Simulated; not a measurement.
ZnAu (Pm-3m): electronic heat capacity and spin susceptibility from the density of states

Method: DFT PBEsol, scalar-relativistic, plane waves, PAW.

Plane waves to 420 eV, a k mesh through Γ of 14×14×14 on the computed 2-atom cell and Gaussian smearing (0.10 eV); no spin polarisation.

Relaxed cell: Pm-3m, a = 3.128 Å, b = 3.128 Å, c = 3.128 Å, α = 90.00°, β = 90.00°, γ = 90.00°, 2 atoms in the primitive cell. Whether it is the stable form of this composition wasn't checked.

The density of states at the Fermi level is 0.479 states/eV in the cell of 2 atoms (1 formula unit; both spins, tetrahedra on a 21×21×21 mesh).

What Sommerfeld coefficient and Pauli susceptibility does this give?

Per formula unit N(E_F) = 0.479 states/eV. γ = (π²/3) k_B² N(E_F) N_A = 2.357 mJ/(mol K²) per state/eV, so γ = 1.1 mJ/(mol K²), a mole of formula units. χ_P = μ_B² N(E_F) N_A = 3.23×10⁻⁵ emu/mol per state/eV gives 1.5×10⁻⁵ emu/mol. This is the bare band result: a measured γ of the same phase is as a rule larger by a factor 1 + λ from phonons and spin fluctuations, the spin part of χ is larger by the Stoner factor, and a measured χ also holds orbital and core terms. N(E_F) at one energy is sensitive to the mesh where the density of states has sharp peaks.

Spin-orbit coupling is left out, which matters for the bands of heavy elements.

Cost: 1 run of about 0.36 core-minutes, on Intel Xeon Platinum 8488C (Sapphire Rapids) (shared hosts).